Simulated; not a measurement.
# A plane-wave run on Na₃PS₃O

The input, for the program (plane waves, PAW):

```yaml
crystal:
  lattice:
    - [4.778245, 5.801067, 0.0]
    - [4.778245, -5.801067, 0.0]
    - [0.0, 0.0, -5.960987]
  atoms:
    - { symbol: O, position: [0.803, 0.197, 0.3886] }
    - { symbol: O, position: [0.197, 0.803, 0.8886] }
    - { symbol: S, position: [0.6191, 0.3809, 0.7279] }
    - { symbol: S, position: [0.3809, 0.6191, 0.2279] }
    - { symbol: Na, position: [0.315, 0.0834, 0.7505] }
    - { symbol: Na, position: [0.685, 0.9166, 0.2505] }
    - { symbol: Na, position: [0.9166, 0.685, 0.7505] }
    - { symbol: Na, position: [0.0834, 0.315, 0.2505] }
    - { symbol: S, position: [0.6894, 0.9548, 0.7747] }
    - { symbol: S, position: [0.3106, 0.0452, 0.2747] }
    - { symbol: S, position: [0.0452, 0.3106, 0.7747] }
    - { symbol: S, position: [0.9548, 0.6894, 0.2747] }
    - { symbol: P, position: [0.794, 0.206, 0.645] }
    - { symbol: P, position: [0.206, 0.794, 0.145] }
    - { symbol: Na, position: [0.3684, 0.6316, 0.7062] }
    - { symbol: Na, position: [0.6316, 0.3684, 0.2062] }
  symmetry: { tolerance: 0.0003 }
kpoints:
  mp_grid: { grid: [4, 4, 5], shift: [0, 0, 0] }
magnetization:
  spin_polarized: false
scf:
  occupations: { method: fermi_dirac }
  lower_state_search: "off"
  max_iter: 200
hamiltonian:
  pseudopotentials: { kind: paw }
  xc: r2scan
basis:
  ecutwfc: 500
  fft_grid_basis: typed
output:
  forces: true
  stress: true
  eigenvalues: true
  bader: true
  populations: true
  elf: true
  write_potential: true
  volumetric_format: npy
  dos:
    e_range: [-12, 8]
    de: 0.05
    projected: { site_lists: { Na: [Na], O: [O], P: [P], S: [S] } }
checkpoint:
  read: saved_state
```

The run starts from an earlier solution of this cell. 

Excerpt of what it printed:

```
SCF iter   1: F=-17039.3553 eV  Δρ=7.19e-4  dr2=4.39e-4  dr2_τ=6.31e-4
SCF iter   2: F=-17039.3556 eV  Δρ=3.77e-4  dr2=1.16e-4  dr2_τ=1.71e-4
SCF iter   3: F=-17039.3557 eV  Δρ=5.80e-5  dr2=9.14e-6  dr2_τ=1.89e-6
SCF iter   4: F=-17039.3558 eV  Δρ=2.57e-5  dr2=1.92e-6  dr2_τ=3.00e-7
SCF iter   5: F=-17039.3558 eV  Δρ=1.25e-5  dr2=3.14e-7  dr2_τ=1.13e-7
SCF iter   6: F=-17039.3558 eV  Δρ=2.92e-6  dr2=1.51e-8  dr2_τ=8.29e-9
Free energy (F): -17039.3558 eV
Harris-Foulkes:  -17039.3558 eV  (|F-HF|=4.05e-8)
Internal energy: -17039.3558 eV  (E = F + TS)
E sigma→0 (E₀):  -17039.3558 eV
Entropy (-TS):    0.0000 eV (-0.000 meV/atom)
Fermi energy:    4.5545 eV
--- Forces (eV/Å), atoms counted from 1 ---
  atom   1  O      0.0000     0.0958    -0.0955
  atom   2  O      0.0000    -0.0958    -0.0955
  atom   3  S      0.0000     0.1715    -0.0008
  atom   4  S      0.0000    -0.1715    -0.0008
  atom   5  Na     0.0397     0.0307    -0.0494
  atom   6  Na    -0.0397    -0.0307    -0.0494
  atom   7  Na    -0.0397     0.0307    -0.0494
  atom   8  Na     0.0397    -0.0307    -0.0494
  atom   9  S      0.0523    -0.0686     0.1275
  atom  10  S     -0.0523     0.0686     0.1275
  atom  11  S     -0.0523    -0.0686     0.1275
  atom  12  S      0.0523     0.0686     0.1275
  atom  13  P      0.0000    -0.1269    -0.0740
  atom  14  P      0.0000     0.1269    -0.0740
  atom  15  Na     0.0000     0.0418     0.0141
  atom  16  Na     0.0000    -0.0418     0.0141
--- Stress (GPa, compression-positive) ---
       -0.8436       0.0000       0.0000
        0.0000      -0.6766       0.0000
        0.0000       0.0000      -0.8948
  P = ⅓ Tr σ = -0.8050 GPa (-8.050 kbar)
--- Löwdin populations: 16 sites ---
  site symbol       q [e]
     0      O      6.9385
     1      O      6.9385
     2      S      6.7103
     3      S      6.7103
     4     Na      8.3084
     5     Na      8.3084
     6     Na      8.3084
     7     Na      8.3084
     8      S      6.6587
     9      S      6.6587
    10      S      6.6587
    11      S      6.6587
    12      P      3.6607
    13      P      3.6607
    14     Na      8.2894
    15     Na      8.2894
  spilling = 0.0083 (of n_electrons = 112.0000)
--- Bader charges: 16 sites ---
  site symbol  charge [e]  shift [e]
     0      O     -1.5774     0.0030
     1      O     -1.5774     0.0030
     2      S     -1.1169     0.0032
     3      S     -1.1169     0.0032
     4     Na      0.8734     0.0003
     5     Na      0.8734     0.0003
     6     Na      0.8734     0.0003
     7     Na      0.8734     0.0003
     8      S     -1.0893     0.0029
     9      S     -1.0893     0.0029
    10      S     -1.0893     0.0029
    11      S     -1.0893     0.0029
    12      P      2.2431     0.0113
    13      P      2.2431     0.0113
    14     Na      0.8830     0.0002
    15     Na      0.8830     0.0002
```

Total energies depend on the potentials used, so only differences within one code and one set of settings carry meaning.

Origin: a database entry at a rescaled volume.

The run behind this (16 atoms in its input) took 6 min (wall time) on one thread (processor not recorded). The program was a development build.
